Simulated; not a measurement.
# ZrO2: interstitial Li, part 2 of 4

What does interstitial Li do to the electrons of ZrO2 (P4_2/nmc host)? The defect is relaxed in a supercell and its densities are compared with the perfect crystal's.

DFT PBE, scalar-relativistic, plane waves, PAW. Earlier steps stand in the parts before.

## Step 4: The neutral defect

Input file input.yaml:

```yaml
crystal:
  lattice:
    - [3.5961, -3.5961, -5.177]
    - [3.5961, -3.5961, 5.177]
    - [-7.1922, -7.1922, 0.0]
  atoms:
    - { symbol: Zr, position: [-0.0009476352, 0.0012359255, -0.0002145534] }
    - { symbol: Zr, position: [0.5012755973, 0.4990416501, -0.0001870122] }
    - { symbol: Zr, position: [0.7501978479, 0.7500264576, 0.7497137179] }
    - { symbol: Zr, position: [0.2501734531, 0.250174921, 0.7501051459] }
    - { symbol: Zr, position: [0.4942964644, 0.5061147033, 0.4998469306] }
    - { symbol: Zr, position: [0.0059608984, -0.0055459842, 0.4998031968] }
    - { symbol: Zr, position: [0.2501969797, 0.2501960808, 0.2499067228] }
    - { symbol: Zr, position: [0.7501902369, 0.7501190812, 0.249575129] }
    - { symbol: Zr, position: [0.7501887919, 0.2501241308, 0.7598160432] }
    - { symbol: Zr, position: [0.250200464, 0.750236976, 0.7567241273] }
    - { symbol: Zr, position: [0.4893032239, -0.0106184285, 0.4997936743] }
    - { symbol: Zr, position: [0.0110144864, 0.5110999548, 0.499828734] }
    - { symbol: Zr, position: [0.2501673463, 0.7502098126, 0.2428831373] }
    - { symbol: Zr, position: [0.7501787375, 0.2500826461, 0.2398291474] }
    - { symbol: Zr, position: [0.0037761167, 0.5037865475, -0.000180165] }
    - { symbol: Zr, position: [0.4965903652, -0.0035014254, -0.0002205853] }
    - { symbol: O, position: [0.7756381097, 0.9791677598, 0.8675451688] }
    - { symbol: O, position: [0.2721511249, 0.4782329668, 0.8762196775] }
    - { symbol: O, position: [0.5327663386, 0.7345761896, 0.6214065188] }
    - { symbol: O, position: [0.0312591042, 0.22640358, 0.6275493497] }
    - { symbol: O, position: [0.2658432479, 0.4675784849, 0.3782934452] }
    - { symbol: O, position: [0.7740753218, 0.9691638829, 0.3720019247] }
    - { symbol: O, position: [0.0210982611, 0.224563192, 0.1320911816] }
    - { symbol: O, position: [0.5220131553, 0.7280430757, 0.1235691161] }
    - { symbol: O, position: [0.5234107317, 0.2276254644, 0.8818564264] }
    - { symbol: O, position: [0.0187655573, 0.7273254337, 0.8735655887] }
    - { symbol: O, position: [0.2683414211, 0.9684904105, 0.6273376681] }
    - { symbol: O, position: [0.7701950416, 0.4579135128, 0.6147114136], spin: 0.2 }
    - { symbol: O, position: [0.0319472534, 0.7319873474, 0.372268182] }
    - { symbol: O, position: [0.5425788144, 0.2302019606, 0.3850617853], spin: 0.2 }
    - { symbol: O, position: [0.7728779724, 0.4769792645, 0.1179164521] }
    - { symbol: O, position: [0.2731388358, 0.9816760986, 0.1261396486] }
    - { symbol: O, position: [0.9769215198, 0.2726849299, 0.8818782816] }
    - { symbol: O, position: [0.4815796699, 0.7729127715, 0.8736003648] }
    - { symbol: O, position: [0.7301411814, 0.0426916335, 0.6144945085], spin: 0.2 }
    - { symbol: O, position: [0.2319369445, 0.5320468948, 0.6273653239] }
    - { symbol: O, position: [0.4683992225, 0.7684199693, 0.3722890319] }
    - { symbol: O, position: [0.9577262668, 0.2702737675, 0.3850934627], spin: 0.2 }
    - { symbol: O, position: [0.2272463447, 0.5186635569, 0.1262003154] }
    - { symbol: O, position: [0.727538879, 0.0233580171, 0.1177660056] }
    - { symbol: O, position: [0.7247664305, 0.5210866269, 0.8676946063] }
    - { symbol: O, position: [0.2281713133, 0.0220712755, 0.8761664869] }
    - { symbol: O, position: [0.4690578816, 0.2741210586, 0.6275366781] }
    - { symbol: O, position: [0.9675093105, 0.7659501883, 0.6213557529] }
    - { symbol: O, position: [0.2344582439, 0.0328871301, 0.3782636843] }
    - { symbol: O, position: [0.7263221326, 0.5313558421, 0.3722458667] }
    - { symbol: O, position: [0.9783548535, 0.7722485701, 0.1235289734] }
    - { symbol: O, position: [0.4792968181, 0.275696918, 0.1320693409] }
    - { symbol: Li, position: [0.7500906411, 0.2503762081, 0.4998557868], spin: 0.2 }
magnetization:
  spin_polarized: true
basis:
  ecutwfc: 420
  fft_grid_basis: typed
kpoints:
  mp_grid: { grid: [2, 2, 1] }
hamiltonian:
  xc: pbe
  pseudopotentials: { kind: paw }
scf:
  occupations: { method: gaussian, width: 0.05 }
output:
  forces: true
  stress: false
  eigenvalues: true
  bader: true
  write_density: true
  volumetric_format: npy
  populations: true
```

On the command line:

```bash
$ dft run input.yaml --threads 4 --pin off --max-ram 10240MiB --backend cpu --events-out ev --progress --plain --runs-dir out
```

Standard output:

```text
Warning: RAYON_NUM_THREADS=4 ignored (pool sized by the plan → 4); use --threads N
[... 10 set-up lines as earlier in the session ...]
Crystal: 49 atoms, lattice volume = 535.589 Å³
Basis set: ecut = 420 eV, 10397 PW (Γ), exchange–correlation on 100×100×144 points (8 copies of the dense FFT grid, shifted against one another)
Bands: 243, of which v1, the nominal top of the filled ones, is band 194 counted from 1 (193 counted from 0)
[... 2 set-up lines as earlier in the session ...]
Magnetic group: BNS 1.1 (UNI 1), of the structure as read, at distance tolerance 8.1e-5 Å
k-points: 4
[... 7 set-up lines as earlier in the session ...]
Initial density: superposition of atomic densities (chi_scale 0.1, normalization cell, long waves kept (reshape's long-wave potential 0.01 eV rms))
Starting moments: Σ|m| = 1 μB on 5 of 49 sites
[... 2 set-up lines as earlier in the session ...]
SCF iter   1: F=—  HF=-85377.229520 eV  |F-HF|=—  |Δ(HF+E_count)|=         —  Δρ=2.99e-2 (↑2.99e-2 ↓2.93e-2)  dr2=1.82e1  dr2_m=1.18e-1  M=0.000 μB ∫|m|=0.129 μB  β_m=0.30  ethr=3.10e-3  ⟨swp⟩=5.0  Hψ=7244  notcnv=0  defer=62
Mixer restart at iter 1: flushing history
preconditioner: auto → Resta (q_TF=auto, 2.584 Å⁻¹)  ε∞=6.1  [insulator: Δε(μ)=0.273 eV  Ē_g=11.438 eV  σ=0.050 eV  W_gap=1.00  n_scr=144 (ndim 8)  ℏωp=25.7 eV  f_vac=0.000  D(μ)=0.01/eV (n_scr^D=0)  ε∞_Penn≈6.1]
spin=Collinear: Resta preconditioning applied to the charge; magnetization (m = ρ↑ − ρ↓) channel mixes plain (no charge-response kernel on spin).
SCF iter   2: F=—  HF=-85378.616730 eV  |F-HF|=—  |Δ(HF+E_count)|=    1.39e0  Δρ=2.11e-2 (↑2.04e-2 ↓2.11e-2)  dr2=8.56e0  dr2_m=6.23e-2  M=0.000 μB ∫|m|=0.103 μB  β_m=0.55  ethr=3.10e-3  ⟨swp⟩=2.0  Hψ=2330  notcnv=0  defer=289
SCF iter   3: F=—  HF=-85385.068112 eV  |F-HF|=—  |Δ(HF+E_count)|=    6.45e0  Δρ=7.67e-3 (↑7.67e-3 ↓7.64e-3)  dr2=1.49e0  dr2_m=4.32e-3  M=0.000 μB ∫|m|=0.045 μB  β_m=0.64  ethr=2.21e-3  ⟨swp⟩=2.0  Hψ=2845  notcnv=0  defer=306
SCF iter   4: F=—  HF=-85385.131471 eV  |F-HF|=—  |Δ(HF+E_count)|=   6.34e-2  Δρ=3.03e-3 (↑2.99e-3 ↓3.03e-3)  dr2=1.45e-1  dr2_m=1.11e-4  M=-0.000 μB ∫|m|=0.008 μB  β_m=0.82  ethr=3.86e-4  ⟨swp⟩=3.0  Hψ=3175  notcnv=0  defer=287
SCF iter   5: F=—  HF=-85385.337065 eV  |F-HF|=—  |Δ(HF+E_count)|=   2.06e-1  Δρ=1.64e-3 (↑1.64e-3 ↓1.61e-3)  dr2=5.13e-2  dr2_m=4.36e-6  M=-0.000 μB ∫|m|=0.002 μB  β_m=0.74  ethr=3.74e-5  ⟨swp⟩=2.1  Hψ=3116  notcnv=0  defer=286
SCF iter   6: F=—  HF=-85385.334869 eV  |F-HF|=—  |Δ(HF+E_count)|=   2.20e-3  Δρ=4.54e-4 (↑4.42e-4 ↓4.54e-4)  dr2=4.07e-3  dr2_m=6.77e-6  M=0.000 μB ∫|m|=0.002 μB  β_m=0.87  ethr=1.33e-5  ⟨swp⟩=2.0  Hψ=2954  notcnv=0  defer=286
SCF iter   7: F=—  HF=-85385.341063 eV  |F-HF|=—  |Δ(HF+E_count)|=   6.19e-3  Δρ=2.32e-4 (↑2.30e-4 ↓2.32e-4)  dr2=9.81e-4  dr2_m=9.36e-8  M=0.000 μB ∫|m|=0.000 μB  β_m=0.73  ethr=1.05e-6  ⟨swp⟩=2.0  Hψ=2978  notcnv=0  defer=286
SCF iter   8: F=—  HF=-85385.341032 eV  |F-HF|=—  |Δ(HF+E_count)|=   3.14e-5  Δρ=5.91e-5 (↑5.91e-5 ↓5.71e-5)  dr2=6.82e-5  dr2_m=4.31e-8  M=0.000 μB ∫|m|=0.000 μB  β_m=0.81  ethr=2.54e-7  ⟨swp⟩=2.0  Hψ=2844  notcnv=0  defer=286
SCF iter   9: F=—  HF=-85385.341090 eV  |F-HF|=—  |Δ(HF+E_count)|=   5.79e-5  Δρ=2.14e-5 (↑2.14e-5 ↓2.12e-5)  dr2=8.97e-6  dr2_m=4.03e-10  M=0.000 μB ∫|m|=0.000 μB  β_m=0.90  ethr=1.76e-8  ⟨swp⟩=2.0  Hψ=2722  notcnv=0  defer=286
SCF iter  10: F=—  HF=-85385.341102 eV  |F-HF|=—  |Δ(HF+E_count)|=   1.20e-5  Δρ=1.00e-5 (↑9.94e-6 ↓1.00e-5)  dr2=2.21e-6  dr2_m=1.95e-10  M=0.000 μB ∫|m|=0.000 μB  β_m=0.84  ethr=2.32e-9  ⟨swp⟩=2.0  Hψ=2954  notcnv=0  defer=286
SCF iter  11: F=—  HF=-85385.341102 eV  |F-HF|=—  |Δ(HF+E_count)|=   4.66e-7  Δρ=3.78e-6 (↑3.74e-6 ↓3.78e-6)  dr2=2.34e-7  dr2_m=3.10e-11  M=0.000 μB ∫|m|=0.000 μB  β_m=0.78  ethr=5.71e-10  ⟨swp⟩=2.0  Hψ=2816  notcnv=0  defer=286
SCF iter  12: F=-85385.341102 eV  HF=-85385.341102 eV  |F-HF|=3.46e-9  |Δ(HF+E_count)|=   4.68e-8  Δρ=1.33e-6 (↑1.33e-6 ↓1.33e-6)  dr2=3.95e-8  dr2_m=1.71e-11  M=0.000 μB ∫|m|=0.000 μB  ethr=2.58e-11  ⟨swp⟩=10.5  Hψ=8539  notcnv=0
SCF 1 converged in 12 iterations: F = -85385.341102 eV  dr2 = 3.95e-8
WARN: the starting moments were not kept: the SCF closed with an absolute magnetisation of 6.0e-6 μB, where they sum to 1 μB in size (5 sites). That is at most 0.1 of that sum. Measured as dr2_m measures the in/out step, that magnetisation stands 1.7e-12 eV from none, at or under the dr2_threshold of 1.0e-7 eV: it is no larger than a step whose dr2_m would equal this threshold. The system may hold no moment; this SCF shows only that its start led to no more than that. To try another start: raise the starting moments (crystal.atoms[].spin, magnetization.per_species, magnetization.initial_magnetization, or on a non-collinear deck that types none of these the spinor_matrix: blocks that start its atoms; where the total moment is fixed, keep their sum and leave initial_magnetization as it is; typed ones take the place of any that the run laid by itself, positive ones on a crystal's lanthanoids without a Hubbard term where scf.initial_density.shell_occupations: [] is typed) or, if the notice of its spin-set hold's release reads "site moments contracting" or "site moments show no strong build", lengthen the hold (scf.mixing.spin_hold: { on: { confirm: 4 } }). Each may lead to a state that holds a moment. A second SCF, from the converged charge density, with the starting moments and any scf.initial_density.shell_occupations laid on it anew, would have followed, and was not run: the deck does not ask for one (magnetization.retry_lost_moments is false, the default). To let it run, set magnetization.retry_lost_moments: true and run the deck again, where that key's refused combinations let it; where memory then withholds it, that run's warning says so.
SCF converged after 12 iterations
Magnetization: 0.0000 μB (193.5000 up, 193.5000 down)
Absolute magnetization: 0.0000 μB (∫|ρ↑−ρ↓|, with the PAW one-centre terms)
Spin contamination: 0.0000 ħ² per cell (⟨S²⟩ above its minimum at these occupations)
Per-site moments (μB) at R_I (Å): [(-2.4146297972442497e-8, 0.8612604558783942), (-2.7756615223934062e-8, 0.8612263060994618), (-6.264312810496198e-9, 0.8452174525372423), (-1.8360231913742898e-8, 0.8350243801923598), (1.6615808084737305e-8, 0.8592412584382074), (2.236225837415037e-8, 0.8592742905780036), (-6.509493364266673e-9, 0.8451855251880412), (-1.7643385299099164e-8, 0.834987980353417), (8.471227021448057e-8, 0.8519914204039263), (-1.7666205131675444e-8, 0.8502420434805806), (8.042399812547556e-8, 0.8521496438728564), (7.856483236928037e-8, 0.8521299603130141), (-1.6826537389749727e-8, 0.8503350406686493), (8.49541343491888e-8, 0.8519898565648382), (-2.1011611806242158e-8, 0.8530780804610468), (-1.8199556216944466e-8, 0.8529444470739352), (5.812007579169084e-8, 0.8478638776049429), (3.956399670444761e-8, 0.8612263060994618), (7.426422564354728e-8, 0.8452987482783941), (9.212102228583391e-8, 0.8350243801923598), (7.296706564125337e-8, 0.8454225262031236), (9.086882222194227e-8, 0.8350215661229173), (5.827920624641298e-8, 0.8477657222353369), (3.3871157675594835e-8, 0.8613327312849445), (3.270063721494283e-8, 0.8520321472175454), (4.68639660527576e-8, 0.8504836145469112), (3.669616075535891e-8, 0.8504430980327587), (-3.958791892147513e-7, 0.7877141551396246), (3.716386995289647e-8, 0.8503750272825883), (-3.939017127450737e-7, 0.7875090147033202), (3.354702234314646e-8, 0.8520318647349006), (4.699684636594951e-8, 0.8503350406686493), (3.345461788380809e-8, 0.8519914204039263), (4.609238665071213e-8, 0.8503857616157205), (-3.978953145635905e-7, 0.7874763480948571), (3.7653366969693056e-8, 0.8502420434805806), (3.6508472739468495e-8, 0.8504560708543865), (-3.932309893030725e-7, 0.7876681906031273), (4.713377695221239e-8, 0.8503732022619916), (2.7604748407579374e-8, 0.8519898565648382), (6.004497499871401e-8, 0.8477409384610807), (3.741058320427964e-8, 0.8612826060031389), (9.408835895123473e-8, 0.8350244157228208), (7.502334440284179e-8, 0.8452174525372423), (7.65850785822745e-8, 0.8451855251880412), (9.162446210127693e-8, 0.834987980353417), (3.708406437089185e-8, 0.8612604558783942), (6.090290009847917e-8, 0.84779186916934), (3.175843063169241e-8, 0.7874763480948571)]
Free energy (F): -85385.341102 eV
Harris-Foulkes:  -85385.341102 eV  (|F-HF|=3.46e-9)
Internal energy: -85385.340447 eV  (E = F + TS)
E sigma→0 (E₀):  -85385.340775 eV
Entropy (-TS):   -0.000655 eV (-0.013 meV/atom)
Fermi energy:    15.780542 eV
--- Per-component energies (eV) ---
  E_band       = -1090.703133
  E_kinetic    = 11057.145884
  E_local      = -18607.458899  (includes V_loc(G=0)·N_el)
  E_nonlocal   = 2716.585926
  E_hartree    = 6155.252397
  E_xc         = -5009.202780
  E_vxc        = -6148.850107  (∫ρ·V_xc dr)
  E_paw        = -52328.417441  (= ΣΔE_a)
  E_vpaw       = -2418.716305  (= ΣTr[D̂ρ^β])
  E_aug_tail   = 0.080198  (compensation charges beyond the density's cutoff)
  E_ewald      = -29369.325734
  E_smearing   = -0.000655  (= −TS)
  E_closure    = 0.000000  (closes the sum)
  Σ components = -85385.341102   (vs F -85385.341102, Δ=0.00e0)
--- Forces (eV/Å), atoms counted from 1 ---
  atom   1  Zr    -0.00310229    -0.00522741    -0.00197801
  atom   2  Zr    -0.00648964    -0.00512557     0.00349838
  atom   3  Zr     0.01014352     0.01028345    -0.00038520
  atom   4  Zr    -0.00714451    -0.00845657     0.00170864
  atom   5  Zr    -0.00027076     0.00600116     0.00322927
  atom   6  Zr     0.00148713     0.00166504    -0.00362275
  atom   7  Zr    -0.00551095    -0.01086380     0.00268032
  atom   8  Zr     0.01097750     0.01034749    -0.00013834
  atom   9  Zr     0.02688522     0.02381860     0.00229740
  atom  10  Zr     0.00175900     0.00395587     0.00207935
  atom  11  Zr    -0.01639602     0.01862718     0.00255049
  atom  12  Zr     0.01935330    -0.01477957     0.00041575
  atom  13  Zr    -0.00453207    -0.00194115    -0.00203491
  atom  14  Zr    -0.02572566    -0.02577620    -0.00048638
  atom  15  Zr    -0.00051025    -0.00828652    -0.00357759
  atom  16  Zr    -0.00795332    -0.00158606     0.00510199
  atom  17  O      0.00250950     0.00164793     0.00348751
  atom  18  O     -0.00154391     0.00375603    -0.00553880
  atom  19  O     -0.00493504    -0.01256274    -0.01204502
  atom  20  O      0.00136180    -0.01598705    -0.00611567
  atom  21  O      0.00192413     0.00761904    -0.01575262
  atom  22  O     -0.00564684     0.01408380    -0.00610220
  atom  23  O     -0.00193516     0.00203709     0.00278092
  atom  24  O      0.01027952     0.00075672    -0.00737319
  atom  25  O      0.00109407     0.00259835    -0.00107299
  atom  26  O      0.00145419     0.00043156     0.00253403
  atom  27  O      0.00959365    -0.00297192     0.00091647
  atom  28  O     -0.00603644    -0.00989371     0.00761341
  atom  29  O     -0.01424009    -0.00243012     0.00662386
  atom  30  O      0.00411123     0.00949533     0.00948227
  atom  31  O     -0.00221001     0.00249829     0.00522679
  atom  32  O      0.00427039     0.00620352     0.00117146
  atom  33  O      0.00097777     0.00196793    -0.00235545
  atom  34  O      0.00198639    -0.00012771    -0.00443940
  atom  35  O     -0.01014274    -0.00671372    -0.00956676
  atom  36  O     -0.00382393     0.00857249    -0.00632566
  atom  37  O      0.00006373    -0.01652982    -0.00248350
  atom  38  O      0.00799351     0.00514030    -0.00903310
  atom  39  O      0.00662239     0.00697312    -0.00136057
  atom  40  O      0.00205378    -0.00068835    -0.00589867
  atom  41  O      0.00075029     0.00260576    -0.00149789
  atom  42  O      0.00440339    -0.00295806     0.00349567
  atom  43  O     -0.01749574     0.00173992     0.00529930
  atom  44  O     -0.01082084    -0.00650670     0.01456552
  atom  45  O      0.00545668     0.00349176     0.01115320
  atom  46  O      0.01583893    -0.00334432     0.00509693
  atom  47  O     -0.00013792     0.00814770     0.00805557
  atom  48  O      0.00137046    -0.00270830    -0.00168276
  atom  49  Li     0.00188247     0.00099862    -0.00019748
  max |Σ_I F_I| component: 1.34e-6 eV/Å
--- Band table (eV; the first three rows and the last of 8) ---
[... 4 lines left out ...]
--- Löwdin populations: 49 sites ---
  site symbol       q [e]    m [muB]
     0     Zr     10.5875    -0.0000
     1     Zr     10.5875    -0.0000
     2     Zr     10.5654    -0.0000
     3     Zr     10.5791    -0.0000
     4     Zr     10.6127     0.0000
     5     Zr     10.6124     0.0000
     6     Zr     10.5653    -0.0000
     7     Zr     10.5790    -0.0000
     8     Zr     10.5907     0.0000
     9     Zr     10.5799    -0.0000
    10     Zr     10.5994     0.0000
    11     Zr     10.5995     0.0000
    12     Zr     10.5798    -0.0000
    13     Zr     10.5906     0.0000
    14     Zr     10.5764    -0.0000
    15     Zr     10.5765    -0.0000
    16      O      6.6657     0.0000
    17      O      6.6793     0.0000
    18      O      6.6620     0.0000
    19      O      6.6841     0.0000
    20      O      6.6620     0.0000
    21      O      6.6841     0.0000
    22      O      6.6656     0.0000
    23      O      6.6793     0.0000
    24      O      6.6664     0.0000
    25      O      6.6628     0.0000
    26      O      6.6598     0.0000
    27      O      6.7382    -0.0000
    28      O      6.6598     0.0000
    29      O      6.7381    -0.0000
    30      O      6.6665     0.0000
    31      O      6.6628     0.0000
    32      O      6.6663     0.0000
    33      O      6.6627     0.0000
    34      O      6.7380    -0.0000
    35      O      6.6597     0.0000
    36      O      6.6598     0.0000
    37      O      6.7380    -0.0000
    38      O      6.6628     0.0000
    39      O      6.6662     0.0000
    40      O      6.6655     0.0000
    41      O      6.6793     0.0000
    42      O      6.6842     0.0000
    43      O      6.6620     0.0000
    44      O      6.6620     0.0000
    45      O      6.6841     0.0000
    46      O      6.6793     0.0000
    47      O      6.6656     0.0000
    48     Li      2.2983     0.0000
  spilling = 0.004259 (of n_electrons = 387.000000)
--- Bader charges: 49 sites ---
  site symbol  charge [e]  shift [e]    m [muB]
     0     Zr      2.5685     0.0000     0.0000
     1     Zr      2.5686     0.0000     0.0000
     2     Zr      2.5909     0.0008     0.0000
     3     Zr      2.5818     0.0006     0.0000
     4     Zr      2.5438     0.0001     0.0000
     5     Zr      2.5441     0.0001     0.0000
     6     Zr      2.5911     0.0008     0.0000
     7     Zr      2.5820     0.0006     0.0000
     8     Zr      2.5721     0.0002     0.0000
     9     Zr      2.5804     0.0005     0.0000
    10     Zr      2.5588     0.0001     0.0000
    11     Zr      2.5587     0.0001     0.0000
    12     Zr      2.5806     0.0005     0.0000
    13     Zr      2.5724     0.0002     0.0000
    14     Zr      2.5849     0.0004     0.0000
    15     Zr      2.5849     0.0004     0.0000
    16      O     -1.3038     0.0001     0.0000
    17      O     -1.3177     0.0000     0.0000
    18      O     -1.3095     0.0003     0.0000
    19      O     -1.3061     0.0003     0.0000
    20      O     -1.3094     0.0003     0.0000
    21      O     -1.3061     0.0003     0.0000
    22      O     -1.3036     0.0001     0.0000
    23      O     -1.3177     0.0000     0.0000
    24      O     -1.3077     0.0002     0.0000
    25      O     -1.3087     0.0002     0.0000
    26      O     -1.3065     0.0002     0.0000
    27      O     -1.3442     0.0002     0.0000
    28      O     -1.3065     0.0002     0.0000
    29      O     -1.3441     0.0002     0.0000
    30      O     -1.3077     0.0002     0.0000
    31      O     -1.3086     0.0002     0.0000
    32      O     -1.3077     0.0002     0.0000
    33      O     -1.3087     0.0002     0.0000
    34      O     -1.3440     0.0002     0.0000
    35      O     -1.3065     0.0002     0.0000
    36      O     -1.3066     0.0002     0.0000
    37      O     -1.3440     0.0002     0.0000
    38      O     -1.3087     0.0002     0.0000
    39      O     -1.3076     0.0002     0.0000
    40      O     -1.3036     0.0001     0.0000
    41      O     -1.3178     0.0000     0.0000
    42      O     -1.3062     0.0003     0.0000
    43      O     -1.3094     0.0003     0.0000
    44      O     -1.3094     0.0003     0.0000
    45      O     -1.3060     0.0003     0.0000
    46      O     -1.3177     0.0000     0.0000
    47      O     -1.3036     0.0001     0.0000
    48     Li      0.8519     0.0011     0.0000
  estimated error of the sums over rays = 7.2e-4 e
```

Run time: 2.3 min. Hardware: 4 threads of Arm Neoverse V1, shared host; peak memory 2.8 GiB.

Density of the defect cell less that of the perfect one in a lattice plane of the grid's cell (edges 7.26 and 10.17 Å, at 0.230 of the third edge), which holds Zr and O and Li.

Ten even steps from '0' (-2.14 e/Å³) to '9' (5.46 e/Å³):
```
322222222332222223
332222223333222223
222222222112233222
222222222222333322
222222222222222222
232222222222211222
233222233222222222
133222232222222222
222222222222233222
222222222222399322
322222222333333333
222222221254322344
022222221023222232
222222222222211222
222222222222222222
332222223322333323
332222222332233223
112222221222222222
222222222222222222
222222222222222222
```
Columns run along the first of these edges and rows up along the second, over one cell in 18 and 20 even steps from the bottom left corner. Atoms in the plane (fractional): Zr at (0.25, 0.75), Zr at (0.25, 0.25), Zr at (0.75, 0.76), Zr at (0.75, 0.24), O at (0.03, 0.63), O at (0.02, 0.13), O at (0.52, 0.88), O at (0.54, 0.39), Li at (0.75, 0.50).

[end of part 2 of 4]
